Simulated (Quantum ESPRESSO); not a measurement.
# SmS (Fm-3m) in Quantum ESPRESSO: convergence with wavefunction cutoff

Aim: find how far wavefunction cutoff must go before the results for SmS settle, at PBEsol. This setting moves, with any that are tied to it; all else stays.

Everything below comes from runs of Quantum ESPRESSO 7.5. Logs are shortened: lines on timing, memory, paths and dates and some standing lists are left out, and cuts for length are marked.

### Step 1. The structure

Symmetry: Fm-3m, No. 225, cubic system. The conventional cell has a = 5.880 Å, b = 5.880 Å, c = 5.880 Å, α = 90.00°, β = 90.00°, γ = 90.00°. Sm (site symmetry m-3m) is surrounded by 6 S at 2.94 Å. S (site symmetry m-3m) has 6 Sm at 2.94 Å as nearest neighbours.

### Step 2. With wavefunction cutoff 22 Ry

The input, pw.in:

```
&CONTROL
  calculation = 'scf'
  prefix = 'pwscf'
  outdir = './tmp'
  pseudo_dir = './pseudo'
  tprnfor = .true.
  tstress = .true.
  disk_io = 'nowf'
/
&SYSTEM
  ibrav = 0
  nat = 2
  ntyp = 2
  ecutwfc = 22
  ecutrho = 440
  nbnd = 21
  input_dft = 'pbesol'
  occupations = 'smearing'
  smearing = 'fd'
  degauss = 0.00367493
  nspin = 2
  starting_magnetization(1) = 0.3125
  starting_magnetization(2) = 0
/
&ELECTRONS
  conv_thr = 4d-10
  electron_maxstep = 120
  mixing_beta = 0.3
/
ATOMIC_SPECIES
Sm   150.3600 Sm.paw.z_16.atompaw.wentzcovitch.v1.2.upf
S     32.0600 s_pbe_v1.4.uspp.F.UPF
CELL_PARAMETERS angstrom
   0.0000000000    2.9400000000    2.9400000000
   2.9400000000    0.0000000000    2.9400000000
   2.9400000000    2.9400000000    0.0000000000
ATOMIC_POSITIONS crystal
Sm     0.5000000000    0.5000000000    0.5000000000
S      0.0000000000    0.0000000000    0.0000000000
K_POINTS automatic
8 8 8 0 0 0
```

Potentials or basis: SSSP 1.3 efficiency PBE.

The run is started by

```
> OMP_NUM_THREADS=1 pw.x -in pw.in > pw.out
```

Run time: 1.7 min. Hardware: 1 thread of Arm Neoverse V1, shared host; peak memory 0.56 GiB.

What came out:

```
Free energy                                           : -8453.4792 eV
Pressure                                              : -6.4 GPa
Band gap on the k mesh                                : none (metal or under the smearing width)
Net moment                                            : 5.90 μB per cell
Absolute moment                                       : 6.04 μB per cell
Site moments                                          : Sm +5.61; S -0.06 μB
Valence electrons inside the program's atomic spheres : Sm 13.47; S 5.42
```

### Step 3. With wavefunction cutoff 28 Ry

Edit pw.in of step 2 so:

```diff
@@ -13,3 +13,3 @@
   ntyp = 2
-  ecutwfc = 22
+  ecutwfc = 28
   ecutrho = 440
```

Potentials or basis: SSSP 1.3 efficiency PBE.

The run is started by

```
> OMP_NUM_THREADS=1 pw.x -in pw.in > pw.out
```

It took 1.9 min on 1 thread of Arm Neoverse V1, shared host; peak memory 0.56 GiB.

Results:

| Item | Value |
| --- | --- |
| Free energy | -8453.5657 eV |
| Pressure | -6.2 GPa |
| Band gap on the k mesh | none (metal or under the smearing width) |
| Net moment | 5.90 μB per cell |
| Absolute moment | 6.04 μB per cell |
| Site moments | Sm +5.61; S -0.06 μB |
| Valence electrons inside the program's atomic spheres | Sm 13.47; S 5.42 |

### Step 4. With wavefunction cutoff 33 Ry

Edit pw.in of step 3 so:

```diff
@@ -13,3 +13,3 @@
   ntyp = 2
-  ecutwfc = 28
+  ecutwfc = 33
   ecutrho = 440
```

The run is started by

```
> OMP_NUM_THREADS=1 pw.x -in pw.in > pw.out
```

Wall time 2 min (1 thread of Arm Neoverse V1, shared host); peak memory 0.57 GiB.

Results:

| Property | Result |
| --- | --- |
| Free energy | -8453.5994 eV |
| Pressure | -5.7 GPa |
| Band gap on the k mesh | none (metal or under the smearing width) |
| Net moment | 5.90 μB per cell |
| Absolute moment | 6.04 μB per cell |
| Site moments | Sm +5.61; S -0.06 μB |
| Valence electrons inside the program's atomic spheres | Sm 13.47; S 5.42 |

### Step 5. With wavefunction cutoff 38 Ry

Edit pw.in of step 4 so:

```diff
@@ -13,3 +13,3 @@
   ntyp = 2
-  ecutwfc = 33
+  ecutwfc = 38
   ecutrho = 440
```

The run is started by

```
> OMP_NUM_THREADS=1 pw.x -in pw.in > pw.out
```

It took 1.9 min on 1 thread of Arm Neoverse V1, shared host; peak memory 0.58 GiB.

Results:

```yaml
Free_energy: -8453.6044 eV
Pressure: -5.5 GPa
Band_gap_on_the_k_mesh: none (metal or under the smearing width)
Net_moment: 5.90 μB per cell
Absolute_moment: 6.04 μB per cell
Site_moments: Sm +5.61; S -0.06 μB
Valence_electrons_inside_the_program's_atomic_spheres: Sm 13.47; S 5.42
```

### Step 6. With wavefunction cutoff 44 Ry

Edit pw.in of step 5 so:

```diff
@@ -13,3 +13,3 @@
   ntyp = 2
-  ecutwfc = 38
+  ecutwfc = 44
   ecutrho = 440
```

Potentials or basis: SSSP 1.3 efficiency PBE.

The run is started by

```
> OMP_NUM_THREADS=1 pw.x -in pw.in > pw.out
```

Wall time 2.5 min (1 thread of Arm Neoverse V1, shared host); peak memory 0.58 GiB.

The run converged. Its results:

* Free energy: -8453.6063 eV
* Pressure: -5.5 GPa
* Band gap on the k mesh: none (metal or under the smearing width)
* Net moment: 5.90 μB per cell
* Absolute moment: 6.04 μB per cell
* Site moments: Sm +5.61; S -0.06 μB
* Valence electrons inside the program's atomic spheres: Sm 13.47; S 5.42

### Step 7. With wavefunction cutoff 50 Ry

Edit pw.in of step 6 so:

```diff
@@ -13,3 +13,3 @@
   ntyp = 2
-  ecutwfc = 44
+  ecutwfc = 50
   ecutrho = 440
```

The run is started by

```
> OMP_NUM_THREADS=1 pw.x -in pw.in > pw.out
```

It took 2.5 min on 1 thread of Arm Neoverse V1, shared host; peak memory 0.59 GiB.

The run converged. Its results:

```
Free energy                                           : -8453.6095 eV
Pressure                                              : -5.5 GPa
Band gap on the k mesh                                : none (metal or under the smearing width)
Net moment                                            : 5.90 μB per cell
Absolute moment                                       : 6.04 μB per cell
Site moments                                          : Sm +5.61; S -0.06 μB
Valence electrons inside the program's atomic spheres : Sm 13.47; S 5.42
```

### Step 8. With wavefunction cutoff 55 Ry

Edit pw.in of step 7 so:

```diff
@@ -13,3 +13,3 @@
   ntyp = 2
-  ecutwfc = 50
+  ecutwfc = 55
   ecutrho = 440
```

The run is started by

```
> OMP_NUM_THREADS=1 pw.x -in pw.in > pw.out
```

Run time: 2.8 min. Hardware: 1 thread of Arm Neoverse V1, shared host; peak memory 0.59 GiB.

The run converged. Its results:

* Free energy: -8453.6104 eV
* Pressure: -5.5 GPa
* Band gap on the k mesh: none (metal or under the smearing width)
* Net moment: 5.90 μB per cell
* Absolute moment: 6.04 μB per cell
* Site moments: Sm +5.61; S -0.06 μB
* Valence electrons inside the program's atomic spheres: Sm 13.47; S 5.42

### Step 9. With wavefunction cutoff 66 Ry

Edit pw.in of step 8 so:

```diff
@@ -13,4 +13,4 @@
   ntyp = 2
-  ecutwfc = 55
-  ecutrho = 440
+  ecutwfc = 66
+  ecutrho = 528
   nbnd = 21
```

Potentials or basis: SSSP 1.3 efficiency PBE.

The run is started by

```
> OMP_NUM_THREADS=1 pw.x -in pw.in > pw.out
```

Run time: 4 min. Hardware: 1 thread of Arm Neoverse V1, shared host; peak memory 0.77 GiB.

The run converged. Its results:

- Free energy: -8453.6108 eV
- Pressure: -5.5 GPa
- Band gap on the k mesh: none (metal or under the smearing width)
- Net moment: 5.90 μB per cell
- Absolute moment: 6.04 μB per cell
- Site moments: Sm +5.61; S -0.06 μB
- Valence electrons inside the program's atomic spheres: Sm 13.47; S 5.42

### Step 10. With wavefunction cutoff 82 Ry

Edit pw.in of step 9 so:

```diff
@@ -13,4 +13,4 @@
   ntyp = 2
-  ecutwfc = 66
-  ecutrho = 528
+  ecutwfc = 82
+  ecutrho = 656
   nbnd = 21
```

Potentials or basis: SSSP 1.3 efficiency PBE.

The run is started by

```
> OMP_NUM_THREADS=1 pw.x -in pw.in > pw.out
```

pw.out:

```text
This program is part of the open-source Quantum ESPRESSO suite
     for quantum simulation of materials; please cite
         "P. Giannozzi et al., J. Phys.:Condens. Matter 21 395502 (2009);
         "P. Giannozzi et al., J. Phys.:Condens. Matter 29 465901 (2017);
         "P. Giannozzi et al., J. Chem. Phys. 152 154105 (2020);
     in publications or presentations arising from this work. More details at

     file Sm.paw.z_16.atompaw.wentzcovitch.v1.2.upf: wavefunction(s)  6S 0P 5D 0D 4F 0F renormalized

     IMPORTANT: XC functional enforced from input :
     Exchange-correlation= PBESOL
                           (   1   4  10   8   0   0   0)
     Any further DFT definition will be discarded
     Please, verify this is what you really want

     Message from routine setup:
     using ibrav=0 with symmetry is DISCOURAGED, use correct ibrav instead

     G-vector sticks info
     --------------------
     sticks:   dense  smooth     PW     G-vecs:    dense   smooth      PW
     Sum        2791    1393    409                97349    34333    5329

     Using Slab Decomposition

     bravais-lattice index     =            0
     lattice parameter (alat)  =       7.8571  a.u.
     unit-cell volume          =     342.9798 (a.u.)^3
     number of atoms/cell      =            2
     number of atomic types    =            2
     number of electrons       =        22.00
     number of Kohn-Sham states=           21
     kinetic-energy cutoff     =      82.0000  Ry
     charge density cutoff     =     656.0000  Ry
     scf convergence threshold =      4.0E-10
     mixing beta               =       0.3000
     number of iterations used =            8  plain     mixing
     Exchange-correlation= PBESOL
                           (   1   4  10   8   0   0   0)

     celldm(1)=   7.857080  celldm(2)=   0.000000  celldm(3)=   0.000000
     celldm(4)=   0.000000  celldm(5)=   0.000000  celldm(6)=   0.000000

     crystal axes: (cart. coord. in units of alat)
               a(1) = (   0.000000   0.707107   0.707107 )
               a(2) = (   0.707107   0.000000   0.707107 )
[... 443 lines left out ...]
   -29.3700  -9.2011  -9.1039  -8.9937  -2.0820   6.1224   6.9392   7.0104
    10.4254  10.4352  10.5819  10.5878  10.6418  10.6895  10.7844  12.7462
    12.9146  14.3431  14.8541  15.8633  17.8244

          k =-0.7071 0.1768-0.0000 (  4282 PWs)   bands (ev):

   -29.3682  -9.1926  -9.0596  -9.0511  -2.2910   6.8213   7.0670   7.3414
    10.1181  10.4657  10.5810  10.5839  10.6280  10.7742  10.7855  11.1947
    14.0874  14.4763  15.1305  15.4503  15.5961

          k =-0.7071 0.3536 0.0000 (  4284 PWs)   bands (ev):

   -29.3681  -9.1265  -9.1265  -9.0703  -2.1703   6.5624   6.9777   6.9777
    10.4202  10.4202  10.6064  10.6064  10.6098  10.6941  10.7851  12.6109
    12.6109  14.4421  14.7313  15.4608  18.2980

 ------ SPIN DOWN ----------

          k = 0.0000 0.0000 0.0000 (  4285 PWs)   bands (ev):

   -26.8406  -6.9609  -6.9609  -6.9609  -2.7777   8.1610   8.1610   8.1610
    12.3452  12.3452  12.3452  12.3573  13.2498  13.2498  13.8627  14.6844
    14.6844  14.6844  14.7557  14.7557  14.7557
[... 153 lines left out ...]
   -26.8088  -7.3719  -7.2077  -7.0689  -2.0278   6.3555   7.1028   7.2662
    12.8406  13.0907  14.2536  14.2614  14.3580  14.3701  14.6051  14.8491
    14.9054  15.3398  15.9832  16.7266  18.6576

          k =-0.7071 0.1768-0.0000 (  4282 PWs)   bands (ev):

   -26.8064  -7.3196  -7.1572  -7.1516  -2.2991   7.1055   7.2387   7.5685
    11.0722  14.0502  14.3281  14.3594  14.3995  14.4265  14.5367  14.7701
    15.0064  15.6293  16.0138  16.3270  16.5991

          k =-0.7071 0.3536 0.0000 (  4284 PWs)   bands (ev):

   -26.8064  -7.2363  -7.2363  -7.1969  -2.1457   6.7230   7.2419   7.2419
    12.7264  12.7264  14.3264  14.3454  14.4045  14.4045  14.5138  14.8904
    14.8904  15.3172  15.6741  16.6147  19.0902

     the Fermi energy is    10.7833 ev

!    total energy              =    -621.32897077 Ry
     estimated scf accuracy    <          3.3E-10 Ry
     smearing contrib. (-TS)   =      -0.00619328 Ry
     internal energy E=F+TS    =    -621.32277749 Ry

     The total energy is F=E-TS. E is the sum of the following terms:
     one-electron contribution =     -59.84512086 Ry
     hartree contribution      =      46.66808522 Ry
     xc contribution           =     -27.09976475 Ry
     ewald contribution        =    -139.31475995 Ry
     one-center paw contrib.   =    -441.73121715 Ry

     total magnetization       =     5.90 Bohr mag/cell
     absolute magnetization    =     6.04 Bohr mag/cell

     convergence has been achieved in  18 iterations

     Forces acting on atoms (cartesian axes, Ry/au):

     atom    1 type  1   force =    -0.00000000    0.00000000   -0.00000000
     atom    2 type  2   force =     0.00000000    0.00000000    0.00000000

     Total force =     0.000000     Total SCF correction =     0.000000

     Computing stress (Cartesian axis) and pressure

          total   stress  (Ry/bohr**3)                   (kbar)     P=      -54.97
  -0.00037371  -0.00000000  -0.00000000          -54.97       -0.00       -0.00
  -0.00000000  -0.00037371  -0.00000000           -0.00      -54.97       -0.00
  -0.00000000  -0.00000000  -0.00037371           -0.00       -0.00      -54.97

=------------------------------------------------------------------------------=
   JOB DONE.
=------------------------------------------------------------------------------=
```

Wall time 4.9 min (1 thread of Arm Neoverse V1, shared host); peak memory 1 GiB.

Results:

```yaml
Free_energy: -8453.6113 eV
Pressure: -5.5 GPa
Band_gap_on_the_k_mesh: none (metal or under the smearing width)
Net_moment: 5.90 μB per cell
Absolute_moment: 6.04 μB per cell
Site_moments: Sm +5.61; S -0.06 μB
Valence_electrons_inside_the_program's_atomic_spheres: Sm 13.47; S 5.42
```

### Step 11. The series at a glance

| wavefunction cutoff | energy less the tightest run, at zero smearing (meV/atom) | pressure (GPa) | SCF cycles | CPU time (s) | peak memory (GiB) |
| --- | --- | --- | --- | --- | --- |
| 22 Ry | 65.98 | -6.44 | 17 | 100 | 0.56 |
| 28 Ry | 22.78 | -6.16 | 17 | 110 | 0.56 |
| 33 Ry | 5.93 | -5.66 | 18 | 120 | 0.57 |
| 38 Ry | 3.48 | -5.46 | 17 | 120 | 0.58 |
| 44 Ry | 2.50 | -5.50 | 18 | 150 | 0.58 |
| 50 Ry | 0.89 | -5.50 | 17 | 150 | 0.59 |
| 55 Ry | 0.44 | -5.49 | 17 | 170 | 0.59 |
| 66 Ry | 0.24 | -5.48 | 18 | 240 | 0.77 |
| 82 Ry | 0.00 | -5.50 | 18 | 290 | 1 |

Against the tightest run, the energy stays within 1 meV/atom from 50 Ry on; the pressure stays within 0.1 GPa from 38 Ry on. The tightest run that finished is the yardstick and may itself not be fully converged.

Caveats: the potentials were made for another functional, which shifts forces and pressure; the magnetic or orbital state may not be the lowest; spin-orbit coupling is left out, which moves the levels of the heavy elements; without U or exact exchange the f levels are misplaced, which can close gaps and shift moments and volumes.
